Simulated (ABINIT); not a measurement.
# HfS2 (P-3m1) in ABINIT: further runs

The runs below take HfS2 through band structure, with PBE.

Everything below comes from runs of ABINIT 10.8.3 (patched build). Logs are shortened: lines on timing, memory, paths and dates and some standing lists are left out, and cuts for length are marked. The log counts tension as positive stress, the text compression.

**What was measured.**

From “Stress-Tuned Optical Transitions in Layered 1T-MX2 (M=Hf, Zr, Sn; X=S, Se) Crystals”, 2022, pmc:9565717, for a bulk crystal of HfS2: band gap 1.96 eV (indirect).

From “Stress-Tuned Optical Transitions in Layered 1T-MX2 (M= Hf, Zr, Sn; X= S, Se) Crystals”, 2022, arxiv:2210.12074, for a bulk crystal of HfS2: band gap 1.96 eV (indirect).

The results are compared with them further down.

## Step 1: The structure

It takes space group P-3m1 (No. 164, trigonal). Conventional cell: a = 3.640 Å, b = 3.640 Å, c = 6.056 Å, α = 90.00°, β = 90.00°, γ = 120.00°. Hf (site symmetry -3m) is surrounded by 6 S at 2.54 Å. Around S (site symmetry 3m) lie 3 Hf at 2.54 Å.

The cell is a database's computed one.

## Step 2: Band structure, PBE

run.abi

```
# Datasets: ground state, then fixed potential
ndtset 2

# Pseudopotentials
pp_dirpath "./"
pseudos "Hf.GGA_PBE-JTH.xml, S.GGA_PBE-JTH.xml"

# Structure
acell 3*1.0
rprim
     6.8779684858     0.0000000000     0.0000000000
    -3.4389842429     5.9564954351     0.0000000000
     0.0000000000     0.0000000000    11.4433545989
ntypat 2
znucl 72 16
natom 3
typat 1 2 2
xcart
     0.0000000000     0.0000000000     0.0000000000
    -0.0000000003     3.9709969569     2.7011803942
     3.4389842432     1.9854984782     8.7421742047

# Plane-wave basis
ecut 544.227725 eV
pawecutdg 40.0
pawxcdev 0

# Exchange and correlation
ixc 11

# Bands and occupations
occopt 3
tsmear 0.05 eV

# SCF cycle
nstep 100

# Output
iomode 3
prtwf 0
prteig 0
prtebands 0
enunit 1
prtden1 1
prtvha1 1
prtvclmb1 1
prtpot1 1

# Dataset 1
kptopt1 1
ngkpt1 8 8 5
nshiftk1 1
shiftk1 0.0 0.0 0.0
nband1 16
tolvrs1 1.0e-9

# Dataset 2: bands along G-M-K-G-A-L-H-A
iscf2 -2
getden2 1
nband2 22
nbdbuf2 4
tolwfr2 1.0e-11
kptopt2 -7
ndivsm2 6
prteig2 1
kptbounds2
     0.0000000000     0.0000000000     0.0000000000
     0.5000000000     0.0000000000     0.0000000000
     0.3333333333     0.3333333333     0.0000000000
     0.0000000000     0.0000000000     0.0000000000
     0.0000000000     0.0000000000     0.5000000000
     0.5000000000     0.0000000000     0.5000000000
     0.3333333333     0.3333333333     0.5000000000
     0.0000000000     0.0000000000     0.5000000000
```

Potentials or basis: JTH PAW PBE v2.0.

The run is started by

```
abinit run.abi > log 2>&1
```

run.abo:

```text
.Version 10.8.3 of ABINIT
 DATASET    1 : space group P-3 m 1 (#164); Bravais hP (primitive hexag.)
================================================================================
 Values of the parameters that define the memory need for DATASET  1.
     intxc =       0    ionmov =       0      iscf =      17    lmnmax =      18
     lnmax =       6     mgfft =      48  mpssoang =       3    mqgrid =    3258
     natom =       3  nloc_mem =       2    nspden =       1   nspinor =       1
    nsppol =       1      nsym =      12    n1xccc =       1    ntypat =       2
    occopt =       3   xclevel =       2
       mpw =        2020          nfft =       43200          nkpt =          40
 PAW method is used; the additional fine FFT grid is defined by:
   mgfftf=        72    nfftf =    115200
================================================================================
================================================================================

 DATASET    2 : space group P-3 m 1 (#164); Bravais hP (primitive hexag.)
================================================================================
 Values of the parameters that define the memory need for DATASET  2.
     intxc =       0    ionmov =       0      iscf =      -2    lmnmax =      18
     lnmax =       6     mgfft =      48  mpssoang =       3    mqgrid =    3258
     natom =       3  nloc_mem =       2    nspden =       1   nspinor =       1
    nsppol =       1      nsym =      12    n1xccc =       1    ntypat =       2
    occopt =       3   xclevel =       2
       mpw =        2021          nfft =       43200          nkpt =          71
 PAW method is used; the additional fine FFT grid is defined by:
   mgfftf=        72    nfftf =    115200
================================================================================
================================================================================

--------------------------------------------------------------------------------
------------- Echo of variables that govern the present computation ------------
--------------------------------------------------------------------------------
 -outvars: echo values of preprocessed input variables --------
            acell      1.0000000000E+00  1.0000000000E+00  1.0000000000E+00 Bohr
              amu      1.78490000E+02  3.20660000E+01
             ecut      2.00000000E+01 Hartree
           enunit           1
           getden1          0
           getden2          1
             iscf1         17
             iscf2         -2
                       outvar_i_n : Printing only first  50 k-points.
              ixc          11
           jdtset        1    2
                       outvar_i_n : Printing only first  50 k-points.
           kptopt1          1
           kptopt2         -7
         kptrlatt        8    0    0      0    8    0      0    0    5
          kptrlen1     5.50237479E+01
          kptrlen2     3.00000000E+01
            natom           3
            nband1         16
            nband2         22
           nbdbuf1          0
           nbdbuf2          4
           ndtset           2
           ndivsm1          0
           ndivsm2          6
            ngfft          30      30      48
          ngfftdg          40      40      72
             nkpt1         40
             nkpt2         71
            nstep         100
             nsym          12
           ntypat           2
           occopt           3
        pawecutdg      4.00000000E+01 Hartree
         pawxcdev           0
        prtebands           0
           prteig1          0
           prteig2          1
           prtpot1          1
           prtpot2          0
         prtvclmb1          1
         prtvclmb2          0
           prtvha1          1
           prtvha2          0
            prtwf           0
            rprim      6.8779684858E+00  0.0000000000E+00  0.0000000000E+00
                      -3.4389842429E+00  5.9564954351E+00  0.0000000000E+00
                       0.0000000000E+00  0.0000000000E+00  1.1443354599E+01
[... 275 lines left out ...]
 -2.2363E+00 -1.0840E+00 -1.0798E+00 -1.0798E+00 -4.3465E-01 -3.7402E-01
 -1.2382E-01 -5.7917E-02 -5.7917E-02  4.0297E-02  4.1173E-02  4.1173E-02
  1.1774E-01  1.1774E-01  1.4255E-01  2.4561E-01  2.4807E-01  2.4807E-01
  2.5910E-01  3.9541E-01  3.9541E-01  4.7250E-01
 Non-SCF case, kpt    2 (  0.04167  0.00000  0.00000), residuals and eigenvalues=
  3.21E-12  3.44E-12  8.19E-12  4.05E-12  7.36E-12  5.72E-12  4.86E-12  2.64E-12
  8.77E-12  2.08E-12  9.35E-12  3.93E-12  8.00E-12  8.06E-12  6.10E-12  6.35E-12
[... 543 lines left out ...]
  9.87E-12  3.19E-12  4.47E-12  8.09E-12  4.69E-12  3.35E-12  8.31E-12  9.01E-12
  8.40E-12  4.71E-12  1.79E-10  3.47E-09  1.58E-08  1.25E-07
 -2.2363E+00 -1.0839E+00 -1.0799E+00 -1.0798E+00 -4.2797E-01 -3.8408E-01
 -9.0136E-02 -6.0371E-02 -5.6515E-02 -1.2344E-02  3.2298E-02  3.5634E-02
  1.1772E-01  1.1924E-01  1.5407E-01  2.5161E-01  2.5870E-01  2.7931E-01
  3.1604E-01  3.7940E-01  3.9622E-01  4.0252E-01
 Non-SCF case, kpt   71 (  0.00000  0.00000  0.50000), residuals and eigenvalues=
  9.75E-12  3.69E-12  8.25E-12  5.21E-12  6.17E-12  3.56E-12  4.62E-12  2.37E-12
  9.71E-12  4.86E-12  8.58E-12  5.28E-12  3.43E-12  2.82E-12  4.12E-12  5.00E-12
  7.82E-12  5.52E-12  6.28E-12  6.46E-10  5.19E-12  3.26E-07
 -2.2363E+00 -1.0840E+00 -1.0798E+00 -1.0798E+00 -4.2881E-01 -3.8406E-01
 -9.0911E-02 -5.6961E-02 -5.6961E-02 -1.6080E-02  3.7911E-02  3.7911E-02
  1.1665E-01  1.1665E-01  1.5173E-01  2.5962E-01  2.5962E-01  2.7071E-01
  3.1446E-01  3.7698E-01  3.9930E-01  3.9931E-01

--- !ResultsGS
iteration_state: {dtset: 2, }
comment   : Summary of ground state results
lattice_vectors:
- [  6.8779685,   0.0000000,   0.0000000, ]
- [ -3.4389842,   5.9564954,   0.0000000, ]
- [  0.0000000,   0.0000000,  11.4433546, ]
lattice_lengths: [   6.87797,    6.87797,   11.44335, ]
lattice_angles: [ 90.000,  90.000, 120.000, ] # degrees, (23, 13, 12)
lattice_volume:   4.6881808E+02
convergence: {deltae:  0.000E+00, res2:  0.000E+00, residm:  9.982E-12, diffor:  0.000E+00, }
etotal    :  -7.08571890E+01
entropy   :   0.00000000E+00
fermie    :   6.49458045E-02
cartesian_stress_tensor: null
pressure_GPa: null
xred      :
- [  0.0000E+00,   0.0000E+00,   0.0000E+00, Hf]
- [  3.3333E-01,   6.6667E-01,   2.3605E-01,  S]
- [  6.6667E-01,   3.3333E-01,   7.6395E-01,  S]
cartesian_forces: null
force_length_stats: {min: null, max: null, mean: null, }
...

 Integrated electronic density in atomic spheres:
 ------------------------------------------------
 Atom  Sphere_radius  Integrated_density
    1        2.41119          9.39995289
    2        1.90380          3.61482046
    3        1.90380          3.61482046

================================================================================

 ----iterations are completed or convergence reached----

 Mean square residual over all n,k,spin=   57.465E-13; max=  99.821E-13
 reduced coordinates (array xred) for    3 atoms
       0.000000000000      0.000000000000      0.000000000000
       0.333333333333      0.666666666667      0.236047950001
       0.666666666667      0.333333333333      0.763952049999

 cartesian coordinates (angstrom) at end:
    1      0.00000000000000     0.00000000000000     0.00000000000000
    2     -0.00000000000000     2.10136109264286     1.42940310617890
    3      1.81983208876259     1.05068054632143     4.62615935973286
 length scales=  1.000000000000  1.000000000000  1.000000000000 bohr
              =  0.529177210544  0.529177210544  0.529177210544 angstroms
 Eigenvalues (   eV  ) for nkpt=  71  k points:
 kpt#   1, nband= 22, wtk=  1.00000, kpt=  0.0000  0.0000  0.0000 (reduced coord)
 -60.85210  -29.49608  -29.38172  -29.38172  -11.82744  -10.17761   -3.36918   -1.57599
  -1.57599    1.09653    1.12036    1.12036    3.20393    3.20393    3.87905    6.68336
   6.75028    6.75028    7.05056   10.75955   10.75955   12.85741
 kpt#   2, nband= 22, wtk=  1.00000, kpt=  0.0417  0.0000  0.0000 (reduced coord)
 -60.85200  -29.49546  -29.38504  -29.38246  -11.80703  -10.18094   -3.34475   -1.60457
  -1.56473    0.97401    1.06395    1.11253    3.22692    3.27197    3.90883    6.56634
   6.74114    6.77409    7.31190   10.72247   10.83038   12.77130
 kpt#   3, nband= 22, wtk=  1.00000, kpt=  0.0833  0.0000  0.0000 (reduced coord)
 -60.85169  -29.49360  -29.39472  -29.38464  -11.74670  -10.19068   -3.27235   -1.68120
  -1.53221    0.59991    0.91756    1.14525    3.24253    3.45159    4.00446    6.36743
   6.72130    7.03067    7.74524   10.63190   11.03455   12.48106
 kpt#   4, nband= 22, wtk=  1.00000, kpt=  0.1250  0.0000  0.0000 (reduced coord)
 -60.85120  -29.49065  -29.41007  -29.38808  -11.64910  -10.20608   -3.15516   -1.78446
  -1.48219    0.10653    0.72547    1.15825    3.20020    3.69415    4.15363    6.26280
   6.70954    7.41668    8.23097   10.53379   11.35310   11.99470
 kpt#   5, nband= 22, wtk=  1.00000, kpt=  0.1667  0.0000  0.0000 (reduced coord)
[... 253 lines left out ...]
  -1.46115    0.06234    0.12738    0.54914    3.39450    3.47182    4.64708    6.27977
   6.82731    8.46728    8.92399   10.36576   10.50278   11.76835
 kpt#  69, nband= 22, wtk=  1.00000, kpt=  0.0513  0.0513  0.5000 (reduced coord)
 -60.85163  -29.49333  -29.39634  -29.38510  -11.57790  -10.45268   -2.39230   -1.84471
  -1.50455   -0.11185    0.50916    0.79764    3.28340    3.37356    4.37936    6.53856
   6.96107    7.99226    8.72865   10.43280   10.58128   11.26005
 kpt#  70, nband= 22, wtk=  1.00000, kpt=  0.0256  0.0256  0.5000 (reduced coord)
 -60.85198  -29.49543  -29.38547  -29.38255  -11.64560  -10.45131   -2.45273   -1.64278
  -1.53784   -0.33589    0.87887    0.96964    3.20330    3.24469    4.19251    6.84675
   7.03956    7.60045    8.60002   10.32409   10.78175   10.95319
 kpt#  71, nband= 22, wtk=  1.00000, kpt=  0.0000  0.0000  0.5000 (reduced coord)
 -60.85210  -29.49614  -29.38169  -29.38169  -11.66857  -10.45082   -2.47381   -1.55000
  -1.55000   -0.43756    1.03161    1.03161    3.17420    3.17420    4.12871    7.06460
   7.06460    7.36643    8.55684   10.25813   10.86564   10.86564

== END DATASET(S) ==============================================================
================================================================================

 -outvars: echo values of variables after computation  --------
            acell      1.0000000000E+00  1.0000000000E+00  1.0000000000E+00 Bohr
           etotal1    -7.0857189002E+01
            fcart1    -0.0000000000E+00 -3.0136794949E-29 -0.0000000000E+00
                       1.1744653507E-28  2.1849176338E-28  3.1815276271E-03
                      -1.1744653507E-28 -1.8835496843E-28 -3.1815276271E-03
            rprim      6.8779684858E+00  0.0000000000E+00  0.0000000000E+00
                      -3.4389842429E+00  5.9564954351E+00  0.0000000000E+00
                       0.0000000000E+00  0.0000000000E+00  1.1443354599E+01
           strten1    -4.1381636272E-05 -4.1381636158E-05 -7.0393005956E-05
                       0.0000000000E+00  0.0000000000E+00  0.0000000000E+00
           xangst      0.0000000000E+00  0.0000000000E+00  0.0000000000E+00
                      -6.7347316197E-17  2.1013610926E+00  1.4294031062E+00
                       1.8198320888E+00  1.0506805463E+00  4.6261593597E+00
             xred      0.0000000000E+00  0.0000000000E+00  0.0000000000E+00
                       3.3333333333E-01  6.6666666667E-01  2.3604795000E-01
                       6.6666666667E-01  3.3333333333E-01  7.6395205000E-01
 Calculation completed.
```

Run time: 1.9 min. Hardware: 1 thread of Arm Neoverse V1, shared host; peak memory 0.16 GiB.

What came out:

```yaml
Free_energy: -1928.1223 eV
Pressure: 1.5 GPa
Largest_force: 0.164 eV/Å
Band_gap_on_the_k_mesh: 1.22 eV, indirect (least direct gap 1.93 eV)
Band_gap_along_the_path: 1.20 eV, indirect (least direct gap 2.00 eV)
Valence_electrons_inside_the_program's_atomic_spheres: Hf 9.40; S 3.61
```

Forces in eV/Å, atoms in the order of the input:
```
Hf   0.000  0.000  0.000
S    0.000  0.000  0.164
S    0.000  0.000 -0.164
```

Levels at the corners of the path, in eV from the valence-band top:
```csv
point,band 9,band 10,band 11,band 12,band 13,band 14,band 15,band 16
Γ,-2.73,-0.06,-0.04,-0.04,2.05,2.05,2.72,5.52
M,-2.42,-2.37,-1.74,-1.23,1.34,4.09,4.10,6.38
K,-3.43,-2.01,-2.01,-1.61,2.64,3.76,3.76,5.75
Γ,-2.73,-0.06,-0.04,-0.04,2.05,2.05,2.72,5.52
A,-2.71,-1.60,-0.13,-0.13,2.02,2.02,2.97,5.91
L,-2.53,-2.26,-1.06,-0.90,1.20,4.08,4.13,5.86
H,-3.58,-2.01,-1.74,-1.74,2.81,3.47,3.47,6.25
A,-2.71,-1.60,-0.13,-0.13,2.02,2.02,2.97,5.91
```

Caveat: spin-orbit coupling is left out, which moves the levels of the heavy elements; this functional lacks dispersion, which binds the layers, so the pressure and a relaxed spacing across them are unreliable.

## Step 3: Band structure, PBE, spin-orbit coupling, no magnetisation

run.abi, as its differences from that of step 2:

```diff
@@ -34,2 +34,7 @@
 
+# Spin
+nspinor 2
+nspden 1
+pawspnorb 1
+
 # SCF cycle
@@ -49,3 +54,3 @@
 # Dataset 1
-kptopt1 1
+kptopt1 4
 ngkpt1 8 8 5
@@ -53,3 +58,3 @@
 shiftk1 0.0 0.0 0.0
-nband1 16
+nband1 32
 tolvrs1 1.0e-9
@@ -59,4 +64,4 @@
 getden2 1
-nband2 22
-nbdbuf2 4
+nband2 44
+nbdbuf2 8
 tolwfr2 1.0e-11
```

Potentials or basis: JTH PAW PBE v2.0.

The run is started by

```
abinit run.abi > log 2>&1
```

Wall time 10 min (1 thread of Arm Neoverse V1, shared host); peak memory 0.29 GiB.

The run converged. Its results:

```
Free energy                                           : -1928.8624 eV
Pressure                                              : 1.5 GPa
Largest force                                         : 0.165 eV/Å
Band gap on the k mesh                                : 1.17 eV, indirect (least direct gap 1.91 eV)
Band gap along the path                               : 1.15 eV, indirect (least direct gap 1.95 eV)
Valence electrons inside the program's atomic spheres : Hf 9.40; S 3.61
```

Forces on the atoms (eV/Å):
```
Hf   0.000  0.000  0.000
S    0.000  0.000  0.165
S    0.000  0.000 -0.165
```

Stress tensor (GPa, compression positive):
```
1.20 0.00 0.00
0.00 1.20 0.00
0.00 0.00 2.07
```

Levels at the corners of the path, in eV from the valence-band top:
```
point  band 21  band 22  band 23  band 24  band 25  band 26  band 27  band 28
    Γ    -0.04    -0.04     0.00     0.00     1.95     1.95     2.00     2.00
    M    -1.78    -1.78    -1.23    -1.23     1.30     1.30     3.90     3.90
    K    -2.03    -2.03    -1.62    -1.62     2.58     2.58     3.58     3.58
    Γ    -0.04    -0.04     0.00     0.00     1.95     1.95     2.00     2.00
    A    -0.23    -0.23    -0.09    -0.09     1.94     1.94     1.97     1.97
    L    -1.14    -1.14    -0.87    -0.87     1.15     1.15     3.91     3.91
    H    -1.79    -1.79    -1.78    -1.78     2.74     2.74     3.31     3.31
    A    -0.23    -0.23    -0.09    -0.09     1.94     1.94     1.97     1.97
```

Caveat: this functional lacks dispersion, which binds the layers, so the pressure and a relaxed spacing across them are unreliable.

## Step 4: How close it comes

Step 2. A measured gap of HfS2 is 1.96 eV (indirect; quoted in “Stress-Tuned Optical Transitions in Layered 1T-MX2 (M=Hf, Zr, Sn; X=S, Se) Crystals”, 2022, pmc:9565717); the calculated 1.20 eV misses it by -0.76 eV. Spin-orbit coupling on Hf is left out. The value is that of PBE, without temperature or zero-point motion. Semilocal functionals fall short of measured gaps as a rule. The cell is a database's relaxed one, not the measured one, which moves gaps too.

Step 3. Measured gap of HfS2: 1.96 eV (indirect; quoted in “Stress-Tuned Optical Transitions in Layered 1T-MX2 (M= Hf, Zr, Sn; X= S, Se) Crystals”, 2022, arxiv:2210.12074). This calculation gives 1.15 eV (-0.81 eV). The value is that of PBE, without temperature or zero-point motion. Semilocal functionals fall short of measured gaps as a rule. The cell is a database's relaxed one, not the measured one, which moves gaps too.
